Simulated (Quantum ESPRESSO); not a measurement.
# TiNi (Pm-3m) in Quantum ESPRESSO: single point with PBE

Aim: the single point of TiNi with PBE.

Everything below comes from runs of Quantum ESPRESSO 7.5. Logs are shortened: lines on timing, memory, paths and dates and some standing lists are left out, and cuts for length are marked.

## Step 1: The crystal as given

It takes space group Pm-3m (No. 221, cubic). The conventional cell has a = 2.988 Å, b = 2.988 Å, c = 2.988 Å, α = 90.00°, β = 90.00°, γ = 90.00°. Ni (site symmetry m-3m) is surrounded by 8 Ti at 2.59 Å. Ti (site symmetry m-3m) is surrounded by 8 Ni at 2.59 Å.

The cell comes from a database or a generator and needn't be the stable form of this composition.

## Step 2: Single point, PBE, collinear spin, ferromagnetic start

pw.in reads:

```
&CONTROL
  calculation = 'scf'
  prefix = 'pwscf'
  outdir = './tmp'
  pseudo_dir = './pseudo'
  tprnfor = .true.
  tstress = .true.
  disk_io = 'nowf'
/
&SYSTEM
  ibrav = 0
  nat = 2
  ntyp = 2
  ecutwfc = 55
  ecutrho = 440
  nbnd = 25
  occupations = 'smearing'
  smearing = 'fd'
  degauss = 0.00367493
  nspin = 2
  starting_magnetization(1) = 0.1389
  starting_magnetization(2) = 0.2083
/
&ELECTRONS
  conv_thr = 4d-10
  electron_maxstep = 120
  mixing_beta = 0.3
/
ATOMIC_SPECIES
Ni    58.6934 ni_pbe_v1.4.uspp.F.UPF
Ti    47.8670 ti_pbe_v1.4.uspp.F.UPF
CELL_PARAMETERS angstrom
   2.9880661300    0.0000000000    0.0000000000
   0.0000000000    2.9880661300    0.0000000000
   0.0000000000    0.0000000000    2.9880661300
ATOMIC_POSITIONS crystal
Ni     0.0000000000    0.0000000000    0.0000000000
Ti     0.5000000000    0.5000000000    0.5000000000
K_POINTS automatic
9 9 9 0 0 0
```

Potentials or basis: SSSP 1.3 efficiency PBE.

Command:

```console
OMP_NUM_THREADS=1 pw.x -in pw.in > pw.out
```

pw.out:

```text
This program is part of the open-source Quantum ESPRESSO suite
     for quantum simulation of materials; please cite
         "P. Giannozzi et al., J. Phys.:Condens. Matter 21 395502 (2009);
         "P. Giannozzi et al., J. Phys.:Condens. Matter 29 465901 (2017);
         "P. Giannozzi et al., J. Chem. Phys. 152 154105 (2020);
     in publications or presentations arising from this work. More details at

     Message from routine setup:
     using ibrav=0 with symmetry is DISCOURAGED, use correct ibrav instead

     G-vector sticks info
     --------------------
     sticks:   dense  smooth     PW     G-vecs:    dense   smooth      PW
     Sum        1109     553    177                28113     9843    1743

     Using Slab Decomposition

     bravais-lattice index     =            0
     lattice parameter (alat)  =       5.6466  a.u.
     unit-cell volume          =     180.0393 (a.u.)^3
     number of atoms/cell      =            2
     number of atomic types    =            2
     number of electrons       =        30.00
     number of Kohn-Sham states=           25
     kinetic-energy cutoff     =      55.0000  Ry
     charge density cutoff     =     440.0000  Ry
     scf convergence threshold =      4.0E-10
     mixing beta               =       0.3000
     number of iterations used =            8  plain     mixing
     Exchange-correlation=  SLA  PW   PBX  PBC
                           (   1   4   3   4   0   0   0)

     celldm(1)=   5.646627  celldm(2)=   0.000000  celldm(3)=   0.000000
     celldm(4)=   0.000000  celldm(5)=   0.000000  celldm(6)=   0.000000

     crystal axes: (cart. coord. in units of alat)
               a(1) = (   1.000000   0.000000   0.000000 )
               a(2) = (   0.000000   1.000000   0.000000 )
               a(3) = (   0.000000   0.000000   1.000000 )

     reciprocal axes: (cart. coord. in units 2 pi/alat)
               b(1) = (  1.000000  0.000000  0.000000 )
               b(2) = (  0.000000  1.000000  0.000000 )
               b(3) = (  0.000000  0.000000  1.000000 )

     PseudoPot. # 1 for Ni read from file:
     ni_pbe_v1.4.uspp.F.UPF
     Pseudo is Ultrasoft + core correction, Zval = 18.0
     Generated by new atomic code, or converted to UPF format
     Using radial grid of  865 points,  6 beta functions with:
                l(1) =   0
                l(2) =   0
                l(3) =   1
                l(4) =   1
                l(5) =   2
                l(6) =   2
     Q(r) pseudized with 10 coefficients,  rinner =    0.980   0.980   0.980
                                                       0.980   0.980

     PseudoPot. # 2 for Ti read from file:
     ti_pbe_v1.4.uspp.F.UPF
     Pseudo is Ultrasoft + core correction, Zval = 12.0
     Generated by new atomic code, or converted to UPF format
     Using radial grid of  851 points,  6 beta functions with:
                l(1) =   0
                l(2) =   0
                l(3) =   1
                l(4) =   1
                l(5) =   2
                l(6) =   2
     Q(r) pseudized with  6 coefficients,  rinner =    1.000   1.000   1.000
                                                       1.000   1.000

     atomic species   valence    mass     pseudopotential
     Ni               18.00    58.69340     Ni( 1.00)
     Ti               12.00    47.86700     Ti( 1.00)

     Starting magnetic structure
     atomic species   magnetization
     Ni              0.139
     Ti              0.208

     48 Sym. Ops., with inversion, found

   Cartesian axes

     site n.     atom                  positions (alat units)
         1        Ni     tau(   1) = (   0.0000000   0.0000000   0.0000000  )
         2        Ti     tau(   2) = (   0.5000000   0.5000000   0.5000000  )

     number of k points=    35  Fermi-Dirac smearing, width (Ry)=  0.0037
                       cart. coord. in units 2pi/alat
        k(    1) = (   0.0000000   0.0000000   0.0000000), wk =   0.0013717
        k(    2) = (   0.0000000   0.0000000   0.1111111), wk =   0.0082305
        k(    3) = (   0.0000000   0.0000000   0.2222222), wk =   0.0082305
        k(    4) = (   0.0000000   0.0000000   0.3333333), wk =   0.0082305
        k(    5) = (   0.0000000   0.0000000   0.4444444), wk =   0.0082305
        k(    6) = (   0.0000000   0.1111111   0.1111111), wk =   0.0164609
[... 27 lines left out ...]
        k(   34) = (   0.3333333   0.4444444   0.4444444), wk =   0.0329218
        k(   35) = (   0.4444444   0.4444444   0.4444444), wk =   0.0109739

     Dense  grid:    28113 G-vectors     FFT dimensions: (  40,  40,  40)

     Smooth grid:     9843 G-vectors     FFT dimensions: (  27,  27,  27)

     Check: negative core charge=   -0.000010
     Generating pointlists ...
     new r_m :   0.3572 (alat units)  2.0172 (a.u.) for type    1
     new r_m :   0.3572 (alat units)  2.0172 (a.u.) for type    2

     Initial potential from superposition of free atoms

     starting charge      27.0000, renormalised to      30.0000

     negative rho (up, down):  8.587E-04 5.626E-04
     Starting wfcs are   23 randomized atomic wfcs +    2 random wfcs

     Self-consistent Calculation

     iteration #  1     ecut=    55.00 Ry     beta= 0.30
     Davidson diagonalization with overlap
     ethr =  1.00E-02,  avg # of iterations =  5.2

     negative rho (up, down):  1.910E-04 1.543E-04

     total energy              =    -443.15579537 Ry
     estimated scf accuracy    <      65.43935832 Ry

     total magnetization       =     0.92 Bohr mag/cell
     absolute magnetization    =     0.93 Bohr mag/cell

     iteration #  2     ecut=    55.00 Ry     beta= 0.30
     Davidson diagonalization with overlap
     ethr =  1.00E-02,  avg # of iterations =  3.1

     negative rho (up, down):  2.349E-04 2.024E-04

     total energy              =    -463.29409835 Ry
     estimated scf accuracy    <      22.30988021 Ry

     total magnetization       =     0.31 Bohr mag/cell
     absolute magnetization    =     0.34 Bohr mag/cell

     iteration #  3     ecut=    55.00 Ry     beta= 0.30
     Davidson diagonalization with overlap
     ethr =  1.00E-02,  avg # of iterations =  2.0

     negative rho (up, down):  2.780E-04 3.750E-04
[... 280 lines left out ...]
     total magnetization       =     0.00 Bohr mag/cell
     absolute magnetization    =     0.00 Bohr mag/cell

     iteration # 27     ecut=    55.00 Ry     beta= 0.30
     Davidson diagonalization with overlap
     ethr =  3.09E-12,  avg # of iterations =  2.0

     negative rho (up, down):  2.758E-04 2.757E-04

     total energy              =    -462.58227070 Ry
     estimated scf accuracy    <          5.7E-10 Ry

     total magnetization       =     0.00 Bohr mag/cell
     absolute magnetization    =     0.00 Bohr mag/cell

     iteration # 28     ecut=    55.00 Ry     beta= 0.30
     Davidson diagonalization with overlap
     ethr =  1.88E-12,  avg # of iterations =  2.0

     negative rho (up, down):  2.757E-04 2.758E-04

     Magnetic moment per site  (integrated on atomic sphere of radius R)
     atom   1 (R=0.357)  charge= 16.9774  magn=  0.0000
     atom   2 (R=0.357)  charge=  9.9959  magn=  0.0000

     End of self-consistent calculation

 ------ SPIN UP ------------

          k = 0.0000 0.0000 0.0000 (  1237 PWs)   bands (ev):

   -87.2063 -47.5949 -47.5949 -47.5949 -40.7452 -16.8531 -16.8531 -16.8531
     8.5191  12.4726  12.4726  14.3874  14.3874  14.3874  16.8447  16.8447
    19.0004  19.0004  19.0004  25.0458  25.0458  25.0458  31.4946  31.4946
    34.9956

          k = 0.0000 0.0000 0.1111 (  1249 PWs)   bands (ev):

   -87.2062 -47.5967 -47.5948 -47.5948 -40.7413 -16.8887 -16.8505 -16.8505
     8.7610  12.5700  12.5701  14.3707  14.3707  14.4206  16.7430  16.8811
    18.6903  18.6903  18.9603  23.9525  25.5966  25.5966  31.3607  32.1216
    35.8225

          k = 0.0000 0.0000 0.2222 (  1261 PWs)   bands (ev):

   -87.2059 -47.6013 -47.5944 -47.5944 -40.7314 -16.9781 -16.8438 -16.8438
     9.4563  12.7979  12.8440  14.3326  14.3326  14.5075  16.4559  16.8860
    18.0372  18.0372  18.8559  22.0392  26.9768  26.9768  30.9956  32.5749
    35.7389

          k = 0.0000 0.0000 0.3333 (  1233 PWs)   bands (ev):

   -87.2057 -47.6064 -47.5940 -47.5940 -40.7201 -17.0784 -16.8362 -16.8362
    10.5086  12.9643  13.2286  14.2979  14.2979  14.6117  16.0525  16.5318
    17.4277  17.4277  18.7315  20.6848  28.8115  28.8115  30.5534  32.6394
    35.0987

          k = 0.0000 0.0000 0.4444 (  1230 PWs)   bands (ev):
[... 195 lines left out ...]
          k = 0.3333 0.3333 0.4444 (  1243 PWs)   bands (ev):

   -87.2043 -47.6067 -47.6033 -47.6032 -40.6709 -17.0833 -17.0174 -17.0158
    13.2074  13.2626  13.5853  13.7871  13.8136  14.5161  15.5569  15.9374
    18.3806  18.9157  20.7726  22.2278  24.3693  25.4392  27.1422  27.9741
    29.7794

          k = 0.3333 0.4444 0.4444 (  1240 PWs)   bands (ev):

   -87.2042 -47.6063 -47.6063 -47.6030 -40.6645 -17.0762 -17.0757 -17.0102
    13.2759  13.3394  13.5329  13.6011  14.4721  14.4838  15.3532  15.5953
    18.6820  19.3353  21.7256  22.6315  23.4672  25.0273  26.5407  28.1839
    28.3786

          k = 0.4444 0.4444 0.4444 (  1259 PWs)   bands (ev):

   -87.2040 -47.6060 -47.6060 -47.6060 -40.6581 -17.0696 -17.0693 -17.0693
    13.4467  13.5436  13.5436  14.1435  14.1791  14.1791  15.2673  15.2673
    19.3679  19.3679  22.6878  23.1783  24.1897  24.1897  26.4628  26.4628
    27.0958

 ------ SPIN DOWN ----------

          k = 0.0000 0.0000 0.0000 (  1237 PWs)   bands (ev):

   -87.2062 -47.5949 -47.5949 -47.5949 -40.7452 -16.8531 -16.8531 -16.8531
     8.5192  12.4726  12.4726  14.3875  14.3875  14.3875  16.8447  16.8447
    19.0005  19.0005  19.0005  25.0459  25.0459  25.0459  31.4946  31.4946
    34.9956

          k = 0.0000 0.0000 0.1111 (  1249 PWs)   bands (ev):

   -87.2061 -47.5967 -47.5948 -47.5948 -40.7413 -16.8887 -16.8505 -16.8505
     8.7610  12.5700  12.5701  14.3707  14.3707  14.4207  16.7430  16.8811
    18.6903  18.6903  18.9604  23.9526  25.5967  25.5967  31.3607  32.1217
    35.8225

          k = 0.0000 0.0000 0.2222 (  1261 PWs)   bands (ev):

   -87.2059 -47.6012 -47.5944 -47.5944 -40.7314 -16.9781 -16.8438 -16.8438
     9.4563  12.7979  12.8440  14.3326  14.3326  14.5075  16.4559  16.8860
    18.0373  18.0373  18.8560  22.0392  26.9768  26.9768  30.9956  32.5749
    35.7389

          k = 0.0000 0.0000 0.3333 (  1233 PWs)   bands (ev):

   -87.2057 -47.6064 -47.5940 -47.5940 -40.7201 -17.0783 -16.8362 -16.8362
    10.5086  12.9643  13.2286  14.2979  14.2979  14.6118  16.0525  16.5318
    17.4277  17.4277  18.7316  20.6848  28.8115  28.8115  30.5535  32.6394
    35.0987

          k = 0.0000 0.0000 0.4444 (  1230 PWs)   bands (ev):
[... 195 lines left out ...]
          k = 0.3333 0.3333 0.4444 (  1243 PWs)   bands (ev):

   -87.2043 -47.6067 -47.6033 -47.6032 -40.6708 -17.0833 -17.0174 -17.0158
    13.2074  13.2627  13.5853  13.7871  13.8136  14.5161  15.5569  15.9375
    18.3806  18.9157  20.7726  22.2279  24.3693  25.4392  27.1422  27.9741
    29.7794

          k = 0.3333 0.4444 0.4444 (  1240 PWs)   bands (ev):

   -87.2042 -47.6063 -47.6063 -47.6030 -40.6645 -17.0762 -17.0756 -17.0102
    13.2760  13.3394  13.5329  13.6011  14.4721  14.4839  15.3532  15.5954
    18.6819  19.3352  21.7256  22.6315  23.4673  25.0273  26.5407  28.1839
    28.3786

          k = 0.4444 0.4444 0.4444 (  1259 PWs)   bands (ev):

   -87.2040 -47.6060 -47.6060 -47.6060 -40.6581 -17.0696 -17.0693 -17.0693
    13.4467  13.5436  13.5436  14.1436  14.1791  14.1791  15.2673  15.2673
    19.3679  19.3679  22.6878  23.1783  24.1897  24.1897  26.4628  26.4628
    27.0958

     the Fermi energy is    16.4044 ev

!    total energy              =    -462.58227071 Ry
     estimated scf accuracy    <          7.7E-11 Ry
     smearing contrib. (-TS)   =      -0.00216344 Ry
     internal energy E=F+TS    =    -462.58010727 Ry

     The total energy is F=E-TS. E is the sum of the following terms:
     one-electron contribution =    -255.99949694 Ry
     hartree contribution      =     143.55117154 Ry
     xc contribution           =     -53.61995813 Ry
     ewald contribution        =    -296.51182374 Ry

     total magnetization       =     0.00 Bohr mag/cell
     absolute magnetization    =     0.00 Bohr mag/cell

     convergence has been achieved in  28 iterations

     negative rho (up, down):  2.757E-04 2.758E-04

     Forces acting on atoms (cartesian axes, Ry/au):

     atom    1 type  1   force =     0.00000000    0.00000000    0.00000000
     atom    2 type  2   force =     0.00000000    0.00000000    0.00000000

     Total force =     0.000000     Total SCF correction =     0.000000

     Computing stress (Cartesian axis) and pressure

     negative rho (up, down):  2.757E-04 2.758E-04
          total   stress  (Ry/bohr**3)                   (kbar)     P=       36.50
   0.00024812   0.00000000   0.00000000           36.50        0.00        0.00
   0.00000000   0.00024812   0.00000000            0.00       36.50        0.00
   0.00000000   0.00000000   0.00024812            0.00        0.00       36.50

=------------------------------------------------------------------------------=
   JOB DONE.
=------------------------------------------------------------------------------=
```

It took 87 s on 1 thread of Arm Neoverse V2, shared host; peak memory 0.16 GiB.

Results:

```
Free energy                                           : -6293.7524 eV
Pressure                                              : 3.7 GPa
Band gap on the k mesh                                : none (metal or under the smearing width)
Net moment                                            : 0.00 μB per cell
Absolute moment                                       : 0.00 μB per cell
Valence electrons inside the program's atomic spheres : Ni 16.98; Ti 10.00
```

Caveat: the starting moments collapsed, and a magnetic state may lie lower.
